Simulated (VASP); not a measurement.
Input of a VASP 6.6.1 run:

The input INCAR:

```
SYSTEM = CuNi
PREC = Accurate
ENCUT = 550
EDIFF = 1E-6
ISMEAR = 0
SIGMA = 0.05
LREAL = .False.
LASPH = .True.
NELM = 100
ALGO = Normal
ISIF = 2
LWAVE = .False.
LCHARG = .False.
ISPIN = 2
MAGMOM = 0.6 1
LORBIT = 11
LMAXMIX = 4
GGA = PS
NBANDS = 22
```

The input KPOINTS:

```
regular mesh
0
Gamma
  12 12 12
  0 0 0
```

The input POSCAR:

```
CuNi
1.0
    1.2389857026      0.7153287289      4.0715166638
   -1.2389857026      0.7153287289      4.0715166638
    0.0000000000     -1.4306574578      4.0715166638
Cu Ni
1 1
Cartesian
    0.0000000000      0.0000000000      0.0000000000
    0.0000000000      0.0000000000      6.1072749957
```

Potentials or basis: VASP PAW PBE potentials, release 64 (Cu_GW, Ni_GW).

Run with:

```console
$ cat potpaw_PBE.64/Cu_GW/POTCAR potpaw_PBE.64/Ni_GW/POTCAR > POTCAR
$ mpirun -np 1 vasp_std > vasp.out
```

**Question.** Estimate the net moment.

**Answer.** 0.00 μB per cell.

**Question.** What does it give for the band gap on the k mesh?

**Answer.** None (metal or under the smearing width).

Stress tensor (GPa, compression positive):
```
-2.94  0.00  0.00
 0.00 -2.94  0.00
 0.00  0.00 -2.23
```

Caveat: the PAW data sets were made with another functional, which shifts forces and pressure a little.

Cost: the PBEsol single point behind this (2 atoms in its input) took 5.9 min on one MPI rank of Intel Xeon Platinum 8488C (Sapphire Rapids). The host was shared, so the time is rough.
